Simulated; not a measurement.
## Sr3SnO: stable or not

It was relaxed at this level from a cell as deposited in COD.

The calculation used DFT PBE, scalar-relativistic, plane waves, PAW. Plane waves to 420 eV, an 8×8×8 mesh through Γ for the 5-atom cell and 0.10 eV Gaussian smearing; no spin polarisation.

```cif
data_structure
_symmetry_space_group_name_H-M 'P 1'
_symmetry_Int_Tables_number 1
_cell_length_a 5.1737
_cell_length_b 5.1737
_cell_length_c 5.1737
_cell_angle_alpha 90.000
_cell_angle_beta 90.000
_cell_angle_gamma 90.000
_cell_volume 138.49
loop_
_atom_site_label
_atom_site_type_symbol
_atom_site_fract_x
_atom_site_fract_y
_atom_site_fract_z
_atom_site_occupancy
Sr1 Sr 0.00000 0.50000 0.50000 1
Sr2 Sr 0.50000 0.00000 0.50000 1
Sr3 Sr 0.50000 0.50000 0.00000 1
Sn1 Sn 0.00000 0.00000 0.00000 1
O1 O 0.50000 0.50000 0.50000 1
```

Formation energies are uncorrected and refer to the elements' standard structures at the same level (O₂ as a molecule). The references include grey tin.

Task: These tests were run: energy against the elements; random kick, then relaxation without symmetry; phonons at Γ; elastic tensor. What do they show?

Result:

| test | result |
| --- | --- |
| energy against the elements | −1.51 eV/atom |
| random kick, then relaxation without symmetry | returns |
| phonons at Γ | lowest optical mode 84 cm⁻¹ |
| elastic tensor | least eigenvalue 38 GPa |

It fails none of these tests. Competing phases weren't compared here. Phonons away from Γ weren't computed.

The kick test ran on a coarse mesh. The run for the phonons used an 8×8×8 k mesh and Fermi–Dirac smearing of 0.15 eV. The run for the elastic tensor used an 8×8×8 k mesh and Fermi–Dirac smearing of 0.15 eV.

Wall time of the runs, where recorded: PBE single point (5 atoms), 1.4 s; PBE cell relaxation (5 atoms), 18 s; PBE elastic-constant run (5 atoms), 54 s; PBE phonon run, 2.3 min. They ran on one thread of Intel Xeon 6975P-C (Granite Rapids). Launch command: `dft run input.yaml --threads 1 --pin off --max-ram 2560MiB --backend cpu --events-out ev --progress --plain --runs-dir out`. This isn't a like-for-like benchmark. The hosts were shared, so the times are rough. The program was a development build.
